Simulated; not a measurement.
HfS:

```
CELL_PARAMETERS angstrom
3.38520 0.00000 0.00000
-1.69260 2.93167 0.00000
0.00000 0.00000 3.42924
ATOMIC_POSITIONS crystal
Hf 0.00000 0.00000 0.00000
S 0.66667 0.33333 0.50000
```

The cell comes from a database or a generator and needn't be the stable form of this composition.

Base run:

| Item | Value |
| --- | --- |
| Program | unnamed code |
| Functional | PBEsol |
| Potentials or basis | all-electron LAPW, scalar-relativistic |
| Cutoff | 241 eV (chosen from the basis error) |
| Basis error allowed | 0.001 eV/atom |
| k mesh | 9 × 9 × 8 |
| Occupations | fermi-dirac, width 0.05 eV |
| Spin | no spin polarisation |

Its results: pressure -3.4 GPa.

**Question.** The run is repeated on the same cell with these changes: functional from PBEsol to PBE. What comes out?

**Answer.** Pressure 2.3 GPa.

PBE binds less tightly than PBEsol, so the same cell stands under more pressure.

Wall time of the runs with 2 atoms in the input: PBEsol band structure, 36 s; PBE band structure, 45 s. They ran on one thread of Intel Xeon at 2.7 GHz. This isn't a like-for-like benchmark. The hosts were shared, and the program was a development build.
